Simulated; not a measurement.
WS2: relaxation of cell and atoms with PBEsol

Crystal: WS2.

```
CELL_PARAMETERS angstrom
1.57900 0.91164 6.16333
-1.57900 0.91164 6.16333
0.00000 -1.82327 6.16333
ATOMIC_POSITIONS crystal
W 0.00000 0.00000 0.00000
S 0.58100 0.58100 0.58100
S 0.75030 0.75030 0.75030
```

Measurements of this composition are mostly on another form, of space group No. 194.

| Quantity | Value |
| --- | --- |
| Program | unnamed code |
| Task | relaxation of cell and atoms |
| Functional | PBEsol |
| Potentials or basis | built-in PAW |
| Cutoff | 420 eV (not typed: the program's choice for these potentials) |
| k mesh | 10 × 10 × 10 |
| Occupations | fermi-dirac, width 0.05 eV |
| Spin | no spin polarisation |
| Target pressure | 20 GPa |
| Target pressure (GPa) | 20 |

| Item | Value |
| --- | --- |
| Relaxed volume | 14.46 Å³/atom |
| Relaxed cell | a = 5.708 Å, b = 5.708 Å, c = 5.708 Å, α = 30.85°, β = 30.85°, γ = 30.85° |
| Space group after relaxing (to 0.05 Å) | R3m (No. 160) |
| Energy change on relaxing (the enthalpy is what falls) | +148.7 meV/atom |
| Ionic steps | 8 |
| Pressure after relaxing | 20.0 GPa |
| Band gap on the k mesh | 0.11 eV, indirect (least direct gap 1.53 eV) |

The path:
| step | energy change (eV) | largest force (eV/Å) | volume (Å³) |
| --- | --- | --- | --- |
| 1 | 0.0000 | 0.5995 | 53.23 |
| 2 | 0.2991 | 0.5642 | 45.92 |
| 3 | 0.4165 | 0.2907 | 43.79 |
| 4 | 0.5036 | 0.0854 | 42.94 |
| 5 | 0.4343 | 0.0104 | 43.46 |
| 6 | 0.4444 | 0.0137 | 43.37 |
| 7 | 0.4448 | 0.0008 | 43.37 |
| 8 | 0.4461 | 0.0012 | 43.37 |

Final structure:
```
W S
1.0
     1.51815    0.87650    5.43223
    -1.51815    0.87650    5.43223
     0.00000   -1.75301    5.43223
W S
1 2
Direct
  0.99949 0.99949 0.99949
  0.56938 0.56938 0.56938
  0.76244 0.76244 0.76244
```

Levels at points of the mesh, in eV from the valence-band top:
| k point | band 11 | band 12 | band 13 | band 14 | band 15 | band 16 |
| --- | --- | --- | --- | --- | --- | --- |
| (0.00, 0.00, 0.00) | -2.91 | -2.47 | -0.80 | 1.53 | 1.53 | 2.31 |
| (0.00, 0.00, -0.50) | -3.17 | -2.61 | -1.99 | 2.02 | 2.27 | 2.73 |
| (0.00, -0.50, -0.50) | -4.40 | -2.98 | -2.31 | 2.11 | 2.18 | 3.06 |
| (-0.50, -0.50, -0.50) | -2.72 | -2.72 | 0.00 | 1.53 | 1.53 | 2.09 |

Run time: 32 s on 2 threads of AMD EPYC 7R13 Processor (Zen 3) (shared host), peak memory 0.48 GiB.

Caveat: the volume moved by over 15 %; the plane-wave basis is chosen anew once the cell has moved, so the energies of steps on either side of that aren't comparable; spin-orbit coupling is left out, which moves the levels of the heavy elements; the PAW data sets come from PBE, with cores solved anew for the run's functional, which leaves a small shift of forces and pressure. A k mesh can miss the band edges.
